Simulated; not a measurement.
# TlCl (Pm-3m): notebook

Aim: see how the results for TlCl move with the level of theory and the settings. Levels: LDA, RPBE, PBEsol. Tasks: band structure, phonons.

All numbers are computed with an electronic-structure code; they aren't measurements. Logs are shortened: lines on timing, memory, paths and dates and some standing lists are left out, and cuts for length are marked.

## (1) Starting point

The structure is cubic, space group Pm-3m (No. 221). Conventional cell: a = 3.834 Å, b = 3.834 Å, c = 3.834 Å, α = 90.00°, β = 90.00°, γ = 90.00°. Around Tl (site symmetry m-3m) lie 8 Cl at 3.32 Å. Around Cl (site symmetry m-3m) lie 8 Tl at 3.32 Å.

## (2) Band structure, LDA, spin-orbit coupling, no magnetisation

input.yaml reads:

```yaml
crystal:
  lattice:
    - [3.834, 0.0, 0.0]
    - [0.0, 3.834, 0.0]
    - [0.0, 0.0, 3.834]
  atoms:
    - { symbol: Tl, position: [0.0, 0.0, 0.0] }
    - { symbol: Cl, position: [0.5, 0.5, 0.5] }
kpoints:
  mp_grid: { grid: [5, 5, 5] }
  band_path:
    path:
      - [0.0, 0.0, 0.0]
      - [0.0, 0.5, 0.0]
      - [0.5, 0.5, 0.0]
      - [0.0, 0.0, 0.0]
      - [0.5, 0.5, 0.5]
      - [0.0, 0.5, 0.0]
    npoints: 10
scf:
  occupations: { method: fermi_dirac, width: 0.05 }
hamiltonian:
  xc: lda
  pseudopotentials: { kind: all_electron, lapw: { basis_error: 0.001 } }
magnetization:
  noncollinear: true
  spin_orbit: true
output:
  forces: true
  stress: true
  eigenvalues: true
```

Potentials or basis: all-electron LAPW, relativistic spinors.

On the command line:

```console
dft run input.yaml --threads 1 --pin off --max-ram 3072MiB --backend cpu --events-out ev --progress --plain --runs-dir out
```

What it wrote:

```text
Warning: RAYON_NUM_THREADS=1 ignored (pool sized by the plan → 1); use --threads N
LAPW: plane waves up to 6.178 Å⁻¹, error target 1.0e-3 eV per atom; Dirac's equation on spinors; Cl in spheres of 1.519 Å, 15 of its electrons in bands; Tl in spheres of 1.802 Å, 35 of its electrons in bands (how accurate: hamiltonian.pseudopotentials.lapw.basis_error, Limitations)
Engine: dft, x86_64-unknown-linux-gnu
Pseudopotentials: kind: all_electron
Pseudopotential: Tl, LAPW, valence charge 35, lapw/all_electron/dirac/gaussian/Tl, Dirac's equation, gaussian nucleus
Pseudopotential: Cl, LAPW, valence charge 15, lapw/all_electron/dirac/gaussian/Cl, Dirac's equation, gaussian nucleus
Functional definition: SPW92
  exchange = slater_x
  correlation = pw_c
non-collinear run that drives no moment, with spin-orbit: no starting moment large enough to seed its density (crystal.atoms[].spin), no starting occupations that ask for one, no magnetisation constraint and no magnetic field, so the semilocal B_xc is pinned to zero
Crystal: 2 atoms, lattice volume = 56.358 Å³
Basis set: ecut = 145.4139208568854 eV, 251 PW (Γ), exchange–correlation at level 2
Bands: 60, of which v1, the nominal top of the filled ones, is band 50 counted from 1 (49 counted from 0)
Symmetry: 48 space group operations + 48 with time reversal
Magnetic group: BNS 221.93 (UNI 1595), of the structure as read, at distance tolerance 3.8e-5 Å
k-points: 10 of 125
Non-local potential: Tl, projectors of the file, none
Non-local potential: Cl, projectors of the file, none
Initial density: superposition of atomic densities (chi_scale 0.1, normalization cell, long waves kept (reshape's long-wave potential 0.01 eV rms))
Initial wavefunctions: plane waves of lowest kinetic energy (no species holds an atomic orbital)
Functional: x = slater, c = lda
[... 12 lines left out ...]
SCF iter   9: F=-564171.069679 eV  HF=-564171.069679 eV  |F-HF|=1.98e-9  |Δ(HF+E_count)|=   3.41e-8  Δρ=4.05e-6  dr2=1.04e-8  dr2_m=0.00e0 (ungated)  ethr=1.30e-10  |M|=0.00e0 ∫|m|=0.00e0 μB  ⟨swp⟩=2.0  Hψ=1850  notcnv=0
SCF 1 converged in 9 iterations: F = -564171.069679 eV  dr2 = 1.04e-8
NSCF: frozen V_eff on 51 k-points
SCF converged after 9 iterations
Magnetization: |M| = 0.0000 μB,  M = (+0.0000, +0.0000, +0.0000) μB
Absolute magnetization: 0.0000 μB (∫|m|)
  site 0: m = (+0.0000, +0.0000, +0.0000) μB, |m| = 0.0000 μB  (R = 1.80 Å)
  site 1: m = (+0.0000, +0.0000, +0.0000) μB, |m| = 0.0000 μB  (R = 1.52 Å)
Free energy (F): -564171.069679 eV
Harris-Foulkes:  -564171.069679 eV  (|F-HF|=1.98e-9)
Internal energy: -564171.069679 eV  (E = F + TS)
E sigma→0 (E₀):  -564171.069679 eV
Fermi energy:    8.631518 eV
--- Per-component energies (eV) ---
  E_band       = -3533.760899
  E_kinetic    = 651053.201670
  E_xc         = -10821.133009
  E_electrostatic = -1204403.138340  (all electrons and nuclei)
  E_smearing   = -0.000000  (= −TS)
  E_closure    = 0.000000  (closes the sum)
  E_atoms      = -564164.180310  (free atoms, spherical and without spin; not in F)
  Σ components = -564171.069679   (vs F -564171.069679, Δ=0.00e0)
  Basis errors (estimates in eV, not in F): energy 2.5e-4 per atom: plane waves 2.3e-4 (1.2e-4 summed), levels above the bands 5.4e-93, relativity 3.8e-9, radial functions 2.0e-5, core shells 1.1e-9; eigenvalues (radial functions only) 1.2e-4; not estimated: angular momenta, meshes, grids; target (lapw.basis_error) 1.0e-3; muffin-tin radii Cl 1.519 Å, Tl 1.802 Å
--- Forces (eV/Å), atoms counted from 1 ---
  atom   1  Tl    -0.00000000     0.00000000    -0.00000000
  atom   2  Cl    -0.00000000    -0.00000000     0.00000000
  max |Σ_I F_I| component: 1.28e-28 eV/Å
--- Stress (GPa, compression-positive) ---
       -3.362613       0.000000      -0.000000
        0.000000      -3.362613       0.000000
       -0.000000       0.000000      -3.362613
  P = ⅓ Tr σ = -3.3626 GPa (-33.626 kbar)
--- Band table (eV; the first three rows and the last of 10) ---
  k-point 0: bands = ["-235.8826", "-235.8826", "-176.9041", "-176.9041", "-175.2116", "-175.2116", "-175.2116", "-175.2116", "-117.0805", "-117.0805", "-102.8690", "-102.8690", "-102.8690", "-102.8690", "-102.8672", "-102.8672", "-98.2661", "-98.2661", "-98.2651", "-98.2651", "-98.2651", "-98.2651", "-98.2634", "-98.2634", "-77.4626", "-77.4626", "-57.0225", "-57.0225", "-57.0225", "-57.0225", "-5.9473", "-5.9473", "-3.2597", "-3.2597", "-3.2597", "-3.2597", "-1.1056", "-1.1056", "-1.1056", "-1.1056", "-0.9403", "-0.9403", "3.0927", "3.0927", "6.0865", "6.0865", "6.2937", "6.2937", "6.2937", "6.2937", "13.8628", "13.8628", "15.3728", "15.3728", "15.3728", "15.3728", "16.0117", "16.0117", "16.0117", "16.0117"]
  k-point 1: bands = ["-235.8826", "-235.8826", "-176.9041", "-176.9041", "-175.2116", "-175.2116", "-175.2116", "-175.2116", "-117.0805", "-117.0805", "-102.8690", "-102.8690", "-102.8690", "-102.8690", "-102.8672", "-102.8672", "-98.2661", "-98.2661", "-98.2651", "-98.2651", "-98.2651", "-98.2651", "-98.2634", "-98.2634", "-77.4627", "-77.4627", "-57.0227", "-57.0227", "-57.0224", "-57.0224", "-5.8604", "-5.8604", "-3.2612", "-3.2612", "-3.2482", "-3.2482", "-1.1072", "-1.1072", "-1.0828", "-1.0828", "-0.9621", "-0.9621", "2.7721", "2.7721", "6.2810", "6.2810", "6.4394", "6.4394", "6.5618", "6.5618", "12.3745", "12.3745", "14.4289", "14.4289", "15.5150", "15.5150", "15.6068", "15.6068", "17.3956", "17.3956"]
  k-point 2: bands = ["-235.8826", "-235.8826", "-176.9041", "-176.9041", "-175.2116", "-175.2116", "-175.2116", "-175.2116", "-117.0805", "-117.0805", "-102.8690", "-102.8690", "-102.8690", "-102.8690", "-102.8672", "-102.8672", "-98.2661", "-98.2661", "-98.2651", "-98.2651", "-98.2651", "-98.2651", "-98.2634", "-98.2634", "-77.4627", "-77.4627", "-57.0231", "-57.0231", "-57.0224", "-57.0224", "-5.7106", "-5.7106", "-3.2639", "-3.2639", "-3.2340", "-3.2340", "-1.1152", "-1.1152", "-1.0499", "-1.0499", "-0.9905", "-0.9905", "2.2998", "2.2998", "6.5805", "6.5805", "6.6914", "6.6914", "7.4310", "7.4310", "10.0026", "10.0026", "13.6368", "13.6368", "14.7456", "14.7456", "16.1554", "16.1554", "19.3877", "19.3877"]
  k-point 9: bands = ["-235.8826", "-235.8826", "-176.9041", "-176.9041", "-175.2116", "-175.2116", "-175.2116", "-175.2116", "-117.0805", "-117.0805", "-102.8690", "-102.8690", "-102.8690", "-102.8690", "-102.8672", "-102.8672", "-98.2661", "-98.2661", "-98.2651", "-98.2651", "-98.2651", "-98.2651", "-98.2634", "-98.2634", "-77.4628", "-77.4628", "-57.0233", "-57.0233", "-57.0233", "-57.0233", "-5.4320", "-5.4320", "-3.2391", "-3.2391", "-3.2168", "-3.2168", "-1.1339", "-1.1339", "-0.9850", "-0.9850", "-0.9770", "-0.9770", "4.6549", "4.6549", "5.6729", "5.6729", "5.7251", "5.7251", "5.9406", "5.9406", "9.8332", "9.8332", "10.9261", "10.9261", "11.6274", "11.6274", "19.1741", "19.1741", "19.7049", "19.7049"]
```

bands.tsv:

```text
[... 63 lines left out ...]
```

Run time: 57 s. Hardware: 1 thread of Intel Xeon at 2.50GHz (Skylake/Cascade Lake), shared host; peak memory 0.42 GiB.

Results:

```
Free energy             : -564171.0697 eV
Pressure                : -3.4 GPa
Band gap along the path : 1.40 eV, indirect (least direct gap 1.69 eV)
```

Levels at the corners of the path, in eV from the valence-band top:
| point | band 47 | band 48 | band 49 | band 50 | band 51 | band 52 | band 53 | band 54 |
| --- | --- | --- | --- | --- | --- | --- | --- | --- |
| Γ | -1.47 | -1.47 | -1.47 | -1.47 | 6.10 | 6.10 | 7.61 | 7.61 |
| X | -1.03 | -1.03 | 0.00 | 0.00 | 1.69 | 1.69 | 5.75 | 5.75 |
| M | -3.02 | -3.02 | -1.04 | -1.04 | 4.08 | 4.08 | 5.08 | 5.08 |
| Γ | -1.47 | -1.47 | -1.47 | -1.47 | 6.10 | 6.10 | 7.61 | 7.61 |
| R | -2.00 | -2.00 | -2.00 | -2.00 | 1.40 | 1.40 | 2.69 | 2.69 |
| X | -1.03 | -1.03 | 0.00 | 0.00 | 1.69 | 1.69 | 5.75 | 5.75 |

## (3) Band structure, RPBE

Edit input.yaml of step 2 so:

```diff
@@ -9,3 +9,3 @@
 kpoints:
-  mp_grid: { grid: [5, 5, 5] }
+  mp_grid: { grid: [7, 7, 7] }
   band_path:
@@ -18,3 +18,3 @@
       - [0.0, 0.5, 0.0]
-    npoints: 10
+    npoints: 12
 scf:
@@ -22,7 +22,4 @@
 hamiltonian:
-  xc: lda
+  xc: rpbe
   pseudopotentials: { kind: all_electron, lapw: { basis_error: 0.001 } }
-magnetization:
-  noncollinear: true
-  spin_orbit: true
 output:
```

Potentials or basis: all-electron LAPW, scalar-relativistic.

On the command line:

```console
dft run input.yaml --threads 1 --pin off --max-ram 3072MiB --backend cpu --events-out ev --progress --plain --runs-dir out
```

What it wrote:

```text
Warning: RAYON_NUM_THREADS=1 ignored (pool sized by the plan → 1); use --threads N
LAPW: plane waves up to 6.166 Å⁻¹, error target 1.0e-3 eV per atom; small_component_spin mean_spin; Cl in spheres of 1.516 Å, 15 of its electrons in bands, Dirac shells []; Tl in spheres of 1.804 Å, 35 of its electrons in bands, Dirac shells [] (how accurate: hamiltonian.pseudopotentials.lapw.basis_error, Limitations)
[... 2 set-up lines as earlier in the session ...]
Pseudopotential: Tl, LAPW, valence charge 35, lapw/all_electron/scalar/gaussian/Tl, Koelling and Harmon's equation, gaussian nucleus
[... 55 lines left out ...]
  P = ⅓ Tr σ = 3.5254 GPa (35.254 kbar)
--- Band table (eV; the first three rows and the last of 20) ---
  k-point 0: bands = ["-236.4843", "-175.1840", "-175.1840", "-175.1840", "-116.7767", "-100.0782", "-100.0782", "-100.0782", "-100.0767", "-100.0767", "-100.0767", "-100.0748", "-62.0540", "-62.0540", "-62.0540", "-5.5397", "-1.7569", "-1.7569", "-1.5159", "-1.5159", "-1.5159", "3.7672", "6.7226", "6.7226", "6.7226", "16.1572", "16.1572", "16.1572", "16.1980", "16.1980"]
  k-point 1: bands = ["-236.4843", "-175.1840", "-175.1840", "-175.1840", "-116.7767", "-100.0782", "-100.0782", "-100.0782", "-100.0767", "-100.0767", "-100.0767", "-100.0748", "-62.0541", "-62.0540", "-62.0540", "-5.4958", "-1.7543", "-1.7244", "-1.5308", "-1.5308", "-1.5145", "3.5812", "6.7970", "6.7970", "6.8974", "14.3503", "15.9155", "15.9155", "16.3196", "17.5472"]
  k-point 2: bands = ["-236.4843", "-175.1840", "-175.1840", "-175.1840", "-116.7767", "-100.0782", "-100.0782", "-100.0782", "-100.0767", "-100.0767", "-100.0767", "-100.0748", "-62.0544", "-62.0540", "-62.0540", "-5.3934", "-1.7485", "-1.6534", "-1.5641", "-1.5641", "-1.5114", "3.1937", "6.9716", "6.9716", "7.3997", "12.3151", "15.3790", "15.3790", "16.6554", "19.3154"]
  k-point 19: bands = ["-236.4843", "-175.1840", "-175.1840", "-175.1840", "-116.7767", "-100.0782", "-100.0782", "-100.0782", "-100.0767", "-100.0767", "-100.0767", "-100.0748", "-62.0545", "-62.0545", "-62.0545", "-5.0287", "-1.6810", "-1.6810", "-1.6566", "-1.4661", "-1.4661", "5.6460", "6.2197", "6.2197", "6.3401", "11.1572", "11.1572", "11.6754", "20.5113", "20.8713"]
```

Wall time 16 s (1 thread of Intel Xeon at 2.50GHz (Skylake/Cascade Lake), shared host); peak memory 0.29 GiB.

What came out:

```
Free energy             : -563354.9453 eV
Pressure                : 3.5 GPa
Band gap along the path : 2.23 eV, direct
```

Levels at the corners of the path, in eV from the valence-band top:
```
point  band 23  band 24  band 25  band 26  band 27  band 28
    Γ    -1.53    -1.53    -1.53     7.91     7.91     7.91
    X    -1.11    -1.11     0.00     2.23     6.65     6.65
    M    -2.95    -2.95    -1.06     4.99     4.99     8.55
    Γ    -1.53    -1.53    -1.53     7.91     7.91     7.91
    R    -2.01    -2.01    -2.01     2.67     2.67     2.67
    X    -1.11    -1.11     0.00     2.23     6.65     6.65
```

Caveat: spin-orbit coupling is left out, which moves the levels of the heavy elements.

(Continued in part 2 of 2.)
